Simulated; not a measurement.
Run this with the program through its Python package and show what comes out.

`input.yaml`
```yaml
crystal:
  lattice:
    - [3.829202, 0.0, 0.0]
    - [0.0, 3.829202, 0.0]
    - [0.0, 0.0, 3.829202]
  atoms:
    - { symbol: Cr, position: [0.5, 0.0, 0.5], spin: 3.9 }
    - { symbol: Cr, position: [0.0, 0.5, 0.5], spin: 3.9 }
    - { symbol: Cr, position: [0.5, 0.5, 0.0], spin: 3.9 }
    - { symbol: Ga, position: [0.0, 0.0, 0.0] }
    - { symbol: "N", position: [0.5, 0.5, 0.5] }
magnetization:
  spin_polarized: true
kpoints:
  mp_grid: { grid: [6, 6, 6] }
hamiltonian:
  xc: pbe
scf:
  occupations: { method: fermi_dirac, width: 0.05 }
  mixing: { preconditioner: ldos }
basis:
  ecutwfc: 510
output:
  stress: true
  eigenvalues: true
```

`convert.py`
```python
'''Turn an input file for Cr3GaN into a chain of calls.'''

import dft as az


def main() -> None:
    model = az.Calculation.from_yaml('input.yaml')
    print(model.to_python())


if __name__ == '__main__':
    main()
```

```console
$ python convert.py
(
    az.Lattice.of(((3.829202, 0.0, 0.0), (0.0, 3.829202, 0.0), (0.0, 0.0, 3.829202)))
    .atom("Cr", (0.5, 0.0, 0.5), moment=3.9)
    .atom("Cr", (0.0, 0.5, 0.5), moment=3.9)
    .atom("Cr", (0.5, 0.5, 0.0), moment=3.9)
    .atom("Ga", (0.0, 0.0, 0.0))
    .atom("N", (0.5, 0.5, 0.5))
    .calculation()
    .basis(cutoff=510.0)
    .kpoints(6, 6, 6)
    .functional("pbe")
    .spin("collinear")
    .mixing(preconditioner="ldos")
    .occupations(method="fermi_dirac", width=0.05)
    .stress()
    .band_table(publish=True)
)
```

The input is only written out: it wasn't run, and its settings aren't tested. The structure comes from a database and needn't be a stable phase.

Timing: the run behind this (5 atoms in its input) took 0.5 s of wall time on one thread of Arm Neoverse V1. The host was shared, so the time is rough. The program was a development build.
